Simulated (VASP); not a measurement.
Here is a VASP 6.6.1 calculation.

Contents of INCAR:

```
  ALGO = Fast
  DIPOL = 0.5 0.5 0.500
  EDIFF = 1E-6
  ENCUT = 520
  GGA = PE
  IDIPOL = 3
  ISIF = 2
  ISMEAR = 0
  IVDW = 12
  LASPH = True
  LCHARG = True
  LDIPOL = True
  LELF = True
  LREAL = False
  LVACPOTAV = True
  LVHAR = True
  LWAVE = False
  NBANDS = 18
  NELM = 100
  PREC = Accurate
  SIGMA = 0.02
```

KPOINTS

```
k-points
0
Gamma
  12 12 1
```

The input POSCAR:

```
NiO2
1.0
    2.8111758300      0.0000000000      0.0000000000
   -1.4055879150      2.4345370124      0.0000000000
    0.0000000000      0.0000000000     29.7663340115
O Ni
2 1
Direct
    0.9966340669      0.9932681338      0.4682330498
    0.6632972244      0.3265944488      0.5317669502
    0.3299656456      0.6599312913      0.5000000000
```

Potentials or basis: VASP PAW PBE potentials, release 64 (O, Ni).

The run is started by

```console
$ cat potpaw_PBE.64/O/POTCAR potpaw_PBE.64/Ni/POTCAR > POTCAR
$ mpirun -np 1 vasp_std > vasp.out
```

Q: What does it give for the largest force?

A: 0.069 eV/Å.

Q: What does it give for the ionisation potential of the upper face?

A: 8.18 eV.

Forces in eV/Å, atoms in the order of the input:
```
O    0.000  0.000 -0.069
O    0.000  0.000  0.069
Ni   0.000  0.000  0.000
```

Spin polarisation is off, so any magnetic state and its effect on volume and gap are missing.

Time and hardware: the PBE+D3(BJ) single point behind this (3 atoms in its input) took 88 s of wall time on one MPI rank of Intel Xeon 6975P-C (Granite Rapids). The host was shared, so the time is rough.
